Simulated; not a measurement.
The system is ZrTiN2.

```
Zr Ti N
1.0
     1.57391    0.90870    5.11815
    -1.57391    0.90870    5.11815
     0.00000   -1.81740    5.11815
Zr Ti N
1 1 2
Direct
  0.50000 0.50000 0.50000
  0.00000 0.00000 0.00000
  0.25633 0.25633 0.25633
  0.74367 0.74367 0.74367
```

The cell comes from a database or a generator and needn't be the stable form of this composition.

Base run:

* Program: an electronic-structure code
* Functional: PBEsol
* Potentials or basis: all-electron LAPW, scalar-relativistic
* Cutoff: 302 eV (chosen from the basis error)
* Basis error allowed: 0.002 eV/atom
* k mesh: 10 × 10 × 10
* Occupations: fermi-dirac, width 0.05 eV
* Spin: no spin polarisation
* Hubbard terms: Ti d U = 4 eV, Zr d U = 4 eV

Its results: band gap on the k mesh none (metal or under the smearing width); pressure -5.1 GPa; largest force 0.211 eV/Å.

Task: The run is repeated on the same cell with these changes: hubbard terms from Ti d U = 4 eV, Zr d U = 4 eV to none. What comes out?

Result: Band gap on the k mesh none (metal or under the smearing width); pressure -10.3 GPa; largest force 0.201 eV/Å.

Caveats: the density of states is complete only up to the lowest level of the last band computed; U is the effective U less J, on atomic orbitals that reach past the spheres (some runs); U without spin polarisation on a metal has little footing (some runs).

Time and hardware: of two timed runs behind this (inputs of 4 atoms), the shorter needed 35 s of wall time and the longer 45 s, on 2 threads of Arm Neoverse V2. Launch command: `dft run input.yaml --threads 2 --pin off --max-ram 8192MiB --backend cpu --events-out ev --progress --plain --runs-dir out`. The hosts were shared, so the times are rough. The program was a development build.
